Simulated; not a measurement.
**Response of HgSe to small distortions**

```
CELL_PARAMETERS angstrom
0.00000 3.09633 3.09633
3.09633 0.00000 3.09633
3.09633 3.09633 0.00000
ATOMIC_POSITIONS crystal
Hg 0.00000 0.00000 0.00000
Se 0.25000 0.25000 0.25000
```

Atom numbers follow the list: Hg1, Se2.

The cell is the one relaxed in the Materials Project (mp-820), not relaxed further here; entries there can be hypothetical.

Spin–orbit coupling is left out, though it moves levels of the heavy atoms by tenths of an eV or more.

Method: DFT, PBEsol, all-electron LAPW, scalar-relativistic.

Numerical set-up: a Γ-centred 10×10×10 k mesh, Fermi–Dirac smearing of 0.05 eV, basis error target 0.25 meV/atom, no spin polarisation.

The unchanged cell is at -1.39 GPa, so energy changes include a term −P ΔV where the volume moves.

In a metal, stresses and small energies carry noise from the k mesh.

x, y and z are the Cartesian axes of the cell as listed; fractional coordinates follow a strain, and an engineering shear is twice the off-diagonal strain component.

One change gave: energy change +30 meV/atom; stress change (xx, yy, zz, yz, xz, xy) -2.44, -2.44, -1.91, 0.00, 0.00, 0.00 GPa, compression positive. Which change was it?
A. x and y strained by -1.5 %, z held
B. atom 2 (Se) moved by (0.2000, 0.0000, 0.0000) Å
C. x and y strained by +3 %, z held

C. For x and y strained by -1.5 %, z held: energy change -4 meV/atom; stress change (xx, yy, zz, yz, xz, xy) 1.53, 1.53, 1.30, 0.00, 0.00, 0.00 GPa, compression positive. For atom 2 (Se) moved by (0.2000, 0.0000, 0.0000) Å: energy change +27 meV/atom; stress change (xx, yy, zz, yz, xz, xy) 0.21, 0.89, 0.89, -2.06, 0.00, 0.00 GPa, compression positive; change of the force on Se2 (-0.537, 0.000, 0.000) eV/Å.

What force constant does this one finite step give for Se2 along its displacement (all its periodic images move with it)?

k = −ΔF·u/|u|² = 2.69 eV/Å², so the force pulls the atom back.

Timing: 4 timed runs behind this (inputs of 2 atoms) took 58 s to 3 min of wall time each, on one thread of AMD EPYC 7R43 (Zen 3), where recorded. Launch command: `dft run input.yaml --threads 1 --pin off --max-ram 2048MiB --backend cpu --events-out ev --progress --plain --runs-dir out`. Some hosts were shared, so the times are rough. The program was a development build.
